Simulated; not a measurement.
A run of the program:

Contents of input.yaml:

```yaml
crystal:
  lattice:
    - [-2.108656, 2.108656, 6.777416]
    - [2.108656, -2.108656, 6.777416]
    - [2.108656, 2.108656, -6.777416]
  atoms:
    - { symbol: Yb, position: [0.5, 0.5, 0.0], spin: 1.0 }
    - { symbol: Yb, position: [0.25, 0.75, 0.5], spin: 1.0 }
    - { symbol: Si, position: [0.915832, 0.915832, 0.0] }
    - { symbol: Si, position: [0.665832, 0.165832, 0.5] }
    - { symbol: Si, position: [0.834168, 0.334168, 0.5] }
    - { symbol: Si, position: [0.084168, 0.084168, 0.0] }
hamiltonian:
  xc: pbe
  pseudopotentials: { kind: paw }
magnetization:
  spin_polarized: true
kpoints:
  mp_grid: { grid: [9, 9, 9] }
scf:
  occupations: { method: fermi_dirac, width: 0.05 }
output:
  forces: true
  stress: true
  eigenvalues: true
  write_density: true
  write_potential: true
  elf: true
  volumetric_format: npy
```

Potentials or basis: built-in PAW.

Run with:

```console
$ dft run input.yaml --threads 2 --pin off --max-ram 5120MiB --backend cpu --events-out ev --progress --plain --runs-dir out
```

Hardware: 2 threads of Arm Neoverse V2, on a shared host.

How long does it take, and how much memory?

It took 57 s on 2 threads of Arm Neoverse V2 (shared host), peak memory 0.73 GiB. Counts: scf iterations 12, plane waves 2315, k points 75, bands 40.
